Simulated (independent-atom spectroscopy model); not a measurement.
Photoelectron survey of Cu₂As₂O₇

Material: Cu₂As₂O₇, density 4.813 g/cm³ (from a cell in the Crystallography Open Database). Simulated without chemical shifts from Dirac-Slater cross sections, dipole angular factors and TPP-2M paths; analyser transmission is flat. The TPP-2M gap parameter is set to 0, which shortens the paths if the solid is an insulator. At this photon energy non-dipole terms are ignored and TPP-2M is extrapolated. Listed are full shells bound by more than 14 eV, with kinetic energy above 150 eV and area above 1 % of the strongest (a doublet is listed only if both partners pass the cuts on binding and kinetic energy, and then whole if its stronger partner passes 1 %); Auger lines and the 2s levels of N, O and F are left out, and shallow levels are bands in real solids.

Conditions: photon energy 5414.7 eV, 54.7° between source and analyser.

```
binding energy (eV)  assignment  relative intensity
               41.7       As 3d                 2.7
               75.1    Cu 3p3/2                 8.1
               77.3    Cu 3p1/2                 4.4
              122.5       Cu 3s                11.8
              141.2    As 3p3/2                15.8
              146.2    As 3p1/2                 8.6
              204.7       As 3s                17.8
              532.0        O 1s                40.2
              932.7    Cu 2p3/2                57.9
              952.3    Cu 2p1/2                31.0
             1096.7       Cu 2s                68.6
             1323.6    As 2p3/2               100.0
             1359.1    As 2p1/2                53.9
             1527.0       As 2s                88.6
```

Q: How do the shares of the listed intensity compare with the atomic fractions?

A: As: 56.4 % of the intensity, 18.2 % of the atoms; Cu: 35.7 % of the intensity, 18.2 % of the atoms; O: 7.9 % of the intensity, 63.6 % of the atoms. Subshell cross sections and mean free paths differ from peak to peak.
